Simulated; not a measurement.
# TiRh: pressure against volume

How stiff is TiRh, and at what volume does the pressure vanish? The cell is scaled evenly, atoms carried along, and solved with LAPW, PAW and all-electron datasets made for the crystal.

Method: DFT PBE, scalar-relativistic.

## (1) The system as given

It takes space group P4/mmm (No. 123, tetragonal). Conventional cell: a = 2.988 Å, b = 2.988 Å, c = 3.350 Å, α = 90.00°, β = 90.00°, γ = 90.00°. Ti (site symmetry 4/mmm) has 8 Rh at 2.70 Å and 4 Ti at 2.99 Å as nearest neighbours. Rh (site symmetry 4/mmm) is surrounded by 8 Ti at 2.70 Å and 4 Rh at 2.99 Å.

Coordinates:

```
CELL_PARAMETERS angstrom
2.98800 0.00000 0.00000
0.00000 2.98800 0.00000
0.00000 0.00000 3.35000
ATOMIC_POSITIONS crystal
Ti 0.50000 0.50000 0.50000
Rh 0.00000 0.00000 0.00000
```

Structure: COD 1523124, as refined from experiment and not relaxed.

Atoms are numbered in the order of the input: Ti1, Rh2.

## (2) Volume × 0.9405, LAPW

input.yaml

```yaml
crystal:
  lattice:
    - [2.9275221731, 0.0, 0.0]
    - [0.0, 2.9275221731, 0.0]
    - [0.0, 0.0, 3.2821952074]
  atoms:
    - { symbol: Ti, position: [0.5, 0.5, 0.5] }
    - { symbol: Rh, position: [0.0, 0.0, 0.0] }
kpoints:
  mp_grid: { grid: [14, 14, 12] }
scf:
  occupations: { method: fermi_dirac, width: 0.05 }
hamiltonian:
  xc: pbe
  pseudopotentials: { kind: all_electron, lapw: { basis_error: 0.00025 } }
output:
  forces: true
  stress: true
  eigenvalues: true
```

Standard output (excerpt; [...] marks lines left out):

```text
LAPW: plane waves up to 9.127 Å⁻¹, error target 2.5e-4 eV per atom; small_component_spin mean_spin; Ti in spheres of 1.297 Å, 18 of its electrons in bands, Dirac shells []; Rh in spheres of 1.345 Å, 27 of its electrons in bands, Dirac shells []
[...]
Pseudopotentials: kind: all_electron
Pseudopotential: Ti, LAPW, valence charge 18, Koelling and Harmon's equation, gaussian nucleus
Pseudopotential: Rh, LAPW, valence charge 27, Koelling and Harmon's equation, gaussian nucleus
Functional definition: PBE
[...]
Crystal: 2 atoms, lattice volume = 28.130 Å³
Basis set: ecut = 317.39858973181725 eV, 381 PW (Γ), exchange–correlation at level 2
Bands: 27, of which v1, the nominal top of the filled ones, is band 23 counted from 1 (22 counted from 0)
Symmetry: 16 space group operations
Space group: P4/mmm (ITA 123), of the structure as read, at distance tolerance 3.0e-5 Å
k-points: 252 of 2352
[...]
SCF iter   1: F=—  HF=-153423.076142 eV  |F-HF|=—  |Δ(HF+E_count)|=         —  Δρ=5.82e-2  dr2=1.13e0  ethr=2.50e-3  ⟨swp⟩=2.0  Hψ=44629  notcnv=0
[...]
the basis was enlarged: its passes take 1.4 MiB over the memory plan, 1 of 1 planned eigensolver slots
[...]
SCF iter  10: F=-153422.037783 eV  HF=-153422.037783 eV  |F-HF|=3.99e-9  |Δ(HF+E_count)|=   3.25e-8  Δρ=7.94e-6  dr2=1.79e-8  ethr=2.71e-10  ⟨swp⟩=2.0  Hψ=20739  notcnv=0
[...]
SCF converged after 10 iterations
Free energy (F): -153422.037783 eV
[...]
E sigma→0 (E₀):  -153422.027004 eV
Entropy (-TS):   -0.021558 eV (-10.779 meV/atom)
Fermi energy:    21.233021 eV
[...]
--- Forces (eV/Å), atoms counted from 1 ---
  atom   1  Ti    -0.00000000     0.00000000     0.00000000
  atom   2  Rh     0.00000000     0.00000000     0.00000000
[...]
--- Stress (GPa, compression-positive) ---
       13.059023       0.000000       0.000000
        0.000000      13.059023       0.000000
        0.000000       0.000000      15.592709
  P = ⅓ Tr σ = 13.9036 GPa (139.036 kbar)
--- Band table (eV; the first three rows and the last of 252) ---
[...]
```

Run time: 48 s. Hardware: 1 thread, shared host.

Read from it: pressure 13.90 GPa; no gap.

## (3) Volume × 0.9405, PAW

Changes to input.yaml since step 2:

```diff
@@ -14,3 +14,3 @@
   xc: pbe
-  pseudopotentials: { kind: all_electron, lapw: { basis_error: 0.00025 } }
+  pseudopotentials: { kind: paw }
 output:
@@ -19 +19,2 @@
   eigenvalues: true
+  efg: { contact_densities: true }
```

Standard output (excerpt; [...] marks lines left out):

```text
Rh: output.efg is read without spin–orbit coupling, which moves field gradients at and beside such atoms by some per cent and up to a factor of two; PAW files take it under magnetization.noncollinear and magnetization.spin_orbit
[...]
Pseudopotentials: kind: paw
Pseudopotential: Ti, paw, valence charge 12, recommended cutoff 420 eV (normal)
Pseudopotential: Rh, paw, valence charge 17, recommended cutoff 420 eV (normal)
Functional definition: PBE
[...]
Crystal: 2 atoms, lattice volume = 28.130 Å³
Basis set: ecut = 420 eV, 543 PW (Γ), exchange–correlation on 40×40×48 points (8 copies of the dense FFT grid, shifted against one another)
Bands: 19, of which v1, the nominal top of the filled ones, is band 15 counted from 1 (14 counted from 0)
Symmetry: 16 space group operations
Space group: P4/mmm (ITA 123), of the structure as read, at distance tolerance 3.0e-5 Å
k-points: 252 of 2352
[...]
  atom   1  Ti     0.00000000     0.00000000     0.00000000
  atom   2  Rh    -0.00000000     0.00000000     0.00000000
[...]
--- Stress (GPa, compression-positive) ---
       13.083115       0.000000       0.000000
        0.000000      13.083115       0.000000
        0.000000       0.000000      15.630377
  P = ⅓ Tr σ = 13.9322 GPa (139.322 kbar)
--- PAW observables at the nuclei: V_zz in 10²¹ V/m², potentials from the cell's mean, atoms counted from 1 ---
  atom   1  Ti V_zz =    -0.524366   η = 0.0000   by run symmetry: allowed
            electrostatic potential = -2538.271825 V   contact ρ = 56791.916603 e/Å³
  atom   2  Rh V_zz =    +2.532156   η = 0.0000   by run symmetry: allowed
            electrostatic potential = -7026.173336 V   contact ρ = 789906.604097 e/Å³
--- Band table (eV; the first three rows and the last of 252) ---
  k-point 0: bands = ["-59.1201", "-37.4489", "-27.0047", "-26.9619", "-26.9619", "-13.6566", "-13.5320", "-13.5320", "12.1867", "14.2410", "14.3796", "17.2577", "17.2577", "17.9910", "20.2229", "21.2089", "22.6275", "22.7380", "22.7380"]
[...]
```

Wall time 4.5 s (1 thread, shared host).

Result: pressure 13.93 GPa; no gap; Vzz Ti1 -0.52 (η = 0.00), Rh2 2.53 (η = 0.00) (10²¹ V/m²).

## (4) Volume × 0.9405, crystal datasets

Changes to input.yaml since step 3:

```diff
@@ -14,3 +14,3 @@
   xc: pbe
-  pseudopotentials: { kind: paw }
+  pseudopotentials: { kind: all_electron, datasets: crystal }
 output:
```

Standard output (excerpt; [...] marks lines left out):

```text
[...]
band count auto-derived: 13 (N_el = 13.0; filled up to band 7; 11 by the electrons, moments and atoms)
Rh: output.efg is read without spin–orbit coupling, which moves field gradients at and beside such atoms by some per cent and up to a factor of two; PAW files take it under magnetization.noncollinear and magnetization.spin_orbit
[...]
Pseudopotentials: kind: all_electron
Pseudopotential: Ti, paw, valence charge 12, recommended cutoff 320 eV (normal), Koelling and Harmon's equation, gaussian nucleus
Pseudopotential: Rh, paw, valence charge 17, recommended cutoff 320 eV (normal), Koelling and Harmon's equation, gaussian nucleus
Functional definition: PBE
[...]
Crystal: 2 atoms, lattice volume = 28.130 Å³
Basis set: ecut = 320 eV, 381 PW (Γ), exchange–correlation on 36×36×40 points (8 copies of the dense FFT grid, shifted against one another)
[...]
  atom   1  Ti     0.00000000     0.00000000     0.00000000
  atom   2  Rh    -0.00000000     0.00000000     0.00000000
[...]
--- Stress (GPa, compression-positive) ---
       13.061297       0.000000       0.000000
        0.000000      13.061297       0.000000
        0.000000       0.000000      15.594482
  P = ⅓ Tr σ = 13.9057 GPa (139.057 kbar)
  It holds what live shells' own plane waves past their cutoff add
--- PAW observables at the nuclei: V_zz in 10²¹ V/m², potentials from the cell's mean, atoms counted from 1 ---
  atom   1  Ti V_zz =    -0.490926   η = 0.0000   by run symmetry: allowed
            electrostatic potential = -2538.133457 V   contact ρ = 56839.338429 e/Å³
  atom   2  Rh V_zz =    +2.597559   η = 0.0000   by run symmetry: allowed
            electrostatic potential = -7026.208302 V   contact ρ = 789935.967904 e/Å³
--- Band table (eV; the first three rows and the last of 252) ---
  k-point 0: bands = ["13.5128", "15.5650", "15.7033", "18.5830", "18.5830", "19.3164", "21.5488", "22.5344", "23.9520", "24.0628", "24.0628"]
[...]
```

Wall time 15 s (1 thread, shared host).

Read from it: pressure 13.91 GPa; no gap; Vzz Ti1 -0.49 (η = 0.00), Rh2 2.60 (η = 0.00) (10²¹ V/m²).

## (5) Volume × 0.97, LAPW

input.yaml

```yaml
crystal:
  lattice:
    - [2.9578161182, 0.0, 0.0]
    - [0.0, 2.9578161182, 0.0]
    - [0.0, 0.0, 3.3161593025]
  atoms:
    - { symbol: Ti, position: [0.5, 0.5, 0.5] }
    - { symbol: Rh, position: [0.0, 0.0, 0.0] }
kpoints:
  mp_grid: { grid: [14, 14, 12] }
scf:
  occupations: { method: fermi_dirac, width: 0.05 }
hamiltonian:
  xc: pbe
  pseudopotentials: { kind: all_electron, lapw: { basis_error: 0.00025 } }
output:
  forces: true
  stress: true
  eigenvalues: true
```

Standard output (excerpt; [...] marks lines left out):

```text
LAPW: plane waves up to 9.029 Å⁻¹, error target 2.5e-4 eV per atom; small_component_spin mean_spin; Ti in spheres of 1.310 Å, 18 of its electrons in bands, Dirac shells []; Rh in spheres of 1.359 Å, 27 of its electrons in bands, Dirac shells []
[...]
Pseudopotentials: kind: all_electron
Pseudopotential: Ti, LAPW, valence charge 18, Koelling and Harmon's equation, gaussian nucleus
Pseudopotential: Rh, LAPW, valence charge 27, Koelling and Harmon's equation, gaussian nucleus
Functional definition: PBE
[...]
Crystal: 2 atoms, lattice volume = 29.012 Å³
Basis set: ecut = 310.59160425605285 eV, 381 PW (Γ), exchange–correlation at level 2
Bands: 27, of which v1, the nominal top of the filled ones, is band 23 counted from 1 (22 counted from 0)
Symmetry: 16 space group operations
Space group: P4/mmm (ITA 123), of the structure as read, at distance tolerance 3.1e-5 Å
k-points: 252 of 2352
[...]
SCF iter   1: F=—  HF=-153423.115745 eV  |F-HF|=—  |Δ(HF+E_count)|=         —  Δρ=5.51e-2  dr2=1.03e0  ethr=2.28e-3  ⟨swp⟩=2.0  Hψ=44627  notcnv=0
[...]
the basis was enlarged: its passes take 1.4 MiB over the memory plan, 1 of 1 planned eigensolver slots
[...]
SCF iter  11: F=-153422.094031 eV  HF=-153422.094031 eV  |F-HF|=1.15e-7  |Δ(HF+E_count)|=   2.57e-8  Δρ=1.02e-5  dr2=6.09e-8  ethr=1.47e-10  ⟨swp⟩=2.0  Hψ=20743  notcnv=0
[...]
SCF converged after 11 iterations
Free energy (F): -153422.094031 eV
[...]
E sigma→0 (E₀):  -153422.082771 eV
Entropy (-TS):   -0.022520 eV (-11.260 meV/atom)
Fermi energy:    20.467874 eV
[...]
--- Forces (eV/Å), atoms counted from 1 ---
  atom   1  Ti    -0.00000000     0.00000000     0.00000000
  atom   2  Rh     0.00000000    -0.00000000     0.00000000
[...]
--- Stress (GPa, compression-positive) ---
        6.010229       0.000000       0.000000
        0.000000       6.010229       0.000000
        0.000000       0.000000       8.128449
  P = ⅓ Tr σ = 6.7163 GPa (67.163 kbar)
--- Band table (eV; the first three rows and the last of 252) ---
[...]
```

Wall time 51 s (1 thread, shared host).

This run gives: pressure 6.72 GPa; no gap.

## (6) Volume × 0.97, PAW

Changes to input.yaml since step 5:

```diff
@@ -14,3 +14,3 @@
   xc: pbe
-  pseudopotentials: { kind: all_electron, lapw: { basis_error: 0.00025 } }
+  pseudopotentials: { kind: paw }
 output:
@@ -19 +19,2 @@
   eigenvalues: true
+  efg: { contact_densities: true }
```

Standard output (excerpt; [...] marks lines left out):

```text
Rh: output.efg is read without spin–orbit coupling, which moves field gradients at and beside such atoms by some per cent and up to a factor of two; PAW files take it under magnetization.noncollinear and magnetization.spin_orbit
[...]
Pseudopotentials: kind: paw
Pseudopotential: Ti, paw, valence charge 12, recommended cutoff 420 eV (normal)
Pseudopotential: Rh, paw, valence charge 17, recommended cutoff 420 eV (normal)
Functional definition: PBE
[...]
Crystal: 2 atoms, lattice volume = 29.012 Å³
Basis set: ecut = 420 eV, 559 PW (Γ), exchange–correlation on 40×40×48 points (8 copies of the dense FFT grid, shifted against one another)
Bands: 19, of which v1, the nominal top of the filled ones, is band 15 counted from 1 (14 counted from 0)
Symmetry: 16 space group operations
Space group: P4/mmm (ITA 123), of the structure as read, at distance tolerance 3.1e-5 Å
k-points: 252 of 2352
[...]
  atom   1  Ti     0.00000000     0.00000000     0.00000000
  atom   2  Rh    -0.00000000     0.00000000     0.00000000
[...]
--- Stress (GPa, compression-positive) ---
        6.032082       0.000000       0.000000
        0.000000       6.032082       0.000000
        0.000000       0.000000       8.155834
  P = ⅓ Tr σ = 6.7400 GPa (67.400 kbar)
--- PAW observables at the nuclei: V_zz in 10²¹ V/m², potentials from the cell's mean, atoms counted from 1 ---
  atom   1  Ti V_zz =    -0.456453   η = 0.0000   by run symmetry: allowed
            electrostatic potential = -2537.387585 V   contact ρ = 56791.505436 e/Å³
  atom   2  Rh V_zz =    +2.203241   η = 0.0000   by run symmetry: allowed
            electrostatic potential = -7025.440689 V   contact ρ = 789903.542317 e/Å³
--- Band table (eV; the first three rows and the last of 252) ---
  k-point 0: bands = ["-59.7614", "-38.2260", "-27.6400", "-27.6053", "-27.6053", "-14.4302", "-14.3172", "-14.3172", "11.6054", "13.7565", "13.8888", "16.6354", "16.6354", "17.3353", "19.4940", "20.4342", "21.7897", "21.8935", "21.8935"]
[...]
```

It took 5.1 s on 1 thread, shared host.

Result: pressure 6.74 GPa; no gap; Vzz Ti1 -0.46 (η = 0.00), Rh2 2.20 (η = 0.00) (10²¹ V/m²).

## (7) Volume × 1.03, LAPW

input.yaml

```yaml
crystal:
  lattice:
    - [3.0175860825, 0.0, 0.0]
    - [0.0, 3.0175860825, 0.0]
    - [0.0, 0.0, 3.3831704741]
  atoms:
    - { symbol: Ti, position: [0.5, 0.5, 0.5] }
    - { symbol: Rh, position: [0.0, 0.0, 0.0] }
kpoints:
  mp_grid: { grid: [14, 14, 12] }
scf:
  occupations: { method: fermi_dirac, width: 0.05 }
hamiltonian:
  xc: pbe
  pseudopotentials: { kind: all_electron, lapw: { basis_error: 0.00025 } }
output:
  forces: true
  stress: true
  eigenvalues: true
```

Standard output (excerpt; [...] marks lines left out):

```text
LAPW: plane waves up to 8.840 Å⁻¹, error target 2.5e-4 eV per atom; small_component_spin mean_spin; Ti in spheres of 1.338 Å, 12 of its electrons in bands, Dirac shells []; Rh in spheres of 1.385 Å, 27 of its electrons in bands, Dirac shells []
[...]
Pseudopotentials: kind: all_electron
Pseudopotential: Ti, LAPW, valence charge 12, Koelling and Harmon's equation, gaussian nucleus
Pseudopotential: Rh, LAPW, valence charge 27, Koelling and Harmon's equation, gaussian nucleus
Functional definition: PBE
[...]
Crystal: 2 atoms, lattice volume = 30.807 Å³
Basis set: ecut = 297.70118495933224 eV, 381 PW (Γ), exchange–correlation at level 2
Bands: 24, of which v1, the nominal top of the filled ones, is band 20 counted from 1 (19 counted from 0)
Symmetry: 16 space group operations
Space group: P4/mmm (ITA 123), of the structure as read, at distance tolerance 3.1e-5 Å
k-points: 252 of 2352
[...]
the basis was enlarged: its passes take 1.3 MiB over the memory plan, 1 of 1 planned eigensolver slots
[...]
SCF iter  12: F=-153422.101232 eV  HF=-153422.101232 eV  |F-HF|=4.17e-8  |Δ(HF+E_count)|=   5.67e-8  Δρ=7.16e-6  dr2=3.01e-8  ethr=8.73e-10  ⟨swp⟩=2.0  Hψ=18237  notcnv=0
[...]
SCF converged after 12 iterations
Free energy (F): -153422.101232 eV
[...]
E sigma→0 (E₀):  -153422.089112 eV
Entropy (-TS):   -0.024240 eV (-12.120 meV/atom)
Fermi energy:    19.041845 eV
[...]
--- Forces (eV/Å), atoms counted from 1 ---
  atom   1  Ti    -0.00000000     0.00000000     0.00000000
  atom   2  Rh     0.00000000     0.00000000     0.00000000
[...]
--- Stress (GPa, compression-positive) ---
       -5.271565      -0.000000       0.000000
       -0.000000      -5.271565      -0.000000
        0.000000      -0.000000      -3.874941
  P = ⅓ Tr σ = -4.8060 GPa (-48.060 kbar)
--- Band table (eV; the first three rows and the last of 252) ---
[... band rows left out ...]
[...]
```

It took 46 s on 1 thread, shared host.

Result: pressure -4.81 GPa; no gap.

## (8) Volume × 1.03, PAW

Changes to input.yaml since step 7:

```diff
@@ -14,3 +14,3 @@
   xc: pbe
-  pseudopotentials: { kind: all_electron, lapw: { basis_error: 0.00025 } }
+  pseudopotentials: { kind: paw }
 output:
@@ -19 +19,2 @@
   eigenvalues: true
+  efg: { contact_densities: true }
```

Standard output (excerpt; [...] marks lines left out):

```text
Rh: output.efg is read without spin–orbit coupling, which moves field gradients at and beside such atoms by some per cent and up to a factor of two; PAW files take it under magnetization.noncollinear and magnetization.spin_orbit
[...]
Pseudopotentials: kind: paw
Pseudopotential: Ti, paw, valence charge 12, recommended cutoff 420 eV (normal)
Pseudopotential: Rh, paw, valence charge 17, recommended cutoff 420 eV (normal)
Functional definition: PBE
[...]
Crystal: 2 atoms, lattice volume = 30.807 Å³
Basis set: ecut = 420 eV, 595 PW (Γ), exchange–correlation on 48×48×48 points (8 copies of the dense FFT grid, shifted against one another)
Bands: 19, of which v1, the nominal top of the filled ones, is band 15 counted from 1 (14 counted from 0)
Symmetry: 16 space group operations
Space group: P4/mmm (ITA 123), of the structure as read, at distance tolerance 3.1e-5 Å
k-points: 252 of 2352
[...]
  atom   1  Ti     0.00000000    -0.00000000    -0.00000000
  atom   2  Rh    -0.00000000     0.00000000     0.00000000
[...]
--- Stress (GPa, compression-positive) ---
       -5.250893      -0.000000       0.000000
       -0.000000      -5.250893      -0.000000
        0.000000      -0.000000      -3.860419
  P = ⅓ Tr σ = -4.7874 GPa (-47.874 kbar)
--- PAW observables at the nuclei: V_zz in 10²¹ V/m², potentials from the cell's mean, atoms counted from 1 ---
  atom   1  Ti V_zz =    -0.330427   η = 0.0000   by run symmetry: allowed
            electrostatic potential = -2535.741348 V   contact ρ = 56790.709566 e/Å³
  atom   2  Rh V_zz =    +1.674552   η = 0.0000   by run symmetry: allowed
            electrostatic potential = -7024.084941 V   contact ρ = 789897.756138 e/Å³
--- Band table (eV; the first three rows and the last of 252) ---
  k-point 0: bands = ["-60.9557", "-39.6786", "-28.8251", "-28.8030", "-28.8030", "-15.8756", "-15.7824", "-15.7824", "10.5391", "12.8476", "12.9687", "15.4744", "15.4744", "16.1138", "18.1327", "18.9895", "20.2291", "20.3212", "20.3212"]
[...]
```

Wall time 5.8 s (1 thread, shared host).

Read from it: pressure -4.79 GPa; no gap; Vzz Ti1 -0.33 (η = 0.00), Rh2 1.67 (η = 0.00) (10²¹ V/m²).

## (9) Volume × 1.06, LAPW

input.yaml

```yaml
crystal:
  lattice:
    - [3.0466031134, 0.0, 0.0]
    - [0.0, 3.0466031134, 0.0]
    - [0.0, 0.0, 3.4157029551]
  atoms:
    - { symbol: Ti, position: [0.5, 0.5, 0.5] }
    - { symbol: Rh, position: [0.0, 0.0, 0.0] }
kpoints:
  mp_grid: { grid: [14, 14, 12] }
scf:
  occupations: { method: fermi_dirac, width: 0.05 }
hamiltonian:
  xc: pbe
  pseudopotentials: { kind: all_electron, lapw: { basis_error: 0.00025 } }
output:
  forces: true
  stress: true
  eigenvalues: true
```

Standard output (excerpt; [...] marks lines left out):

```text
LAPW: plane waves up to 8.750 Å⁻¹, error target 2.5e-4 eV per atom; small_component_spin mean_spin; Ti in spheres of 1.351 Å, 12 of its electrons in bands, Dirac shells []; Rh in spheres of 1.398 Å, 27 of its electrons in bands, Dirac shells []
[...]
Pseudopotentials: kind: all_electron
Pseudopotential: Ti, LAPW, valence charge 12, Koelling and Harmon's equation, gaussian nucleus
Pseudopotential: Rh, LAPW, valence charge 27, Koelling and Harmon's equation, gaussian nucleus
Functional definition: PBE
[...]
Crystal: 2 atoms, lattice volume = 31.704 Å³
Basis set: ecut = 291.6880744346561 eV, 377 PW (Γ), exchange–correlation at level 2
Bands: 24, of which v1, the nominal top of the filled ones, is band 20 counted from 1 (19 counted from 0)
Symmetry: 16 space group operations
Space group: P4/mmm (ITA 123), of the structure as read, at distance tolerance 3.2e-5 Å
k-points: 252 of 2352
[...]
the basis was enlarged: its passes take 1.3 MiB over the memory plan, 1 of 1 planned eigensolver slots
[...]
SCF iter  12: F=-153422.061376 eV  HF=-153422.061376 eV  |F-HF|=4.10e-8  |Δ(HF+E_count)|=   3.57e-8  Δρ=5.72e-6  dr2=2.17e-8  ethr=5.82e-10  ⟨swp⟩=2.0  Hψ=18241  notcnv=0
[...]
SCF converged after 12 iterations
Free energy (F): -153422.061376 eV
[...]
E sigma→0 (E₀):  -153422.048856 eV
Entropy (-TS):   -0.025042 eV (-12.521 meV/atom)
Fermi energy:    18.387536 eV
[...]
--- Forces (eV/Å), atoms counted from 1 ---
  atom   1  Ti    -0.00000000    -0.00000000     0.00000000
  atom   2  Rh    -0.00000000    -0.00000000     0.00000000
[...]
--- Stress (GPa, compression-positive) ---
       -9.670544       0.000000       0.000000
        0.000000      -9.670544       0.000000
        0.000000       0.000000      -8.568122
  P = ⅓ Tr σ = -9.3031 GPa (-93.031 kbar)
--- Band table (eV; the first three rows and the last of 252) ---
[... band rows left out ...]
[...]
```

Wall time 51 s (1 thread, shared host).

Result: pressure -9.30 GPa; no gap.

(Continued in part 2 of 2.)
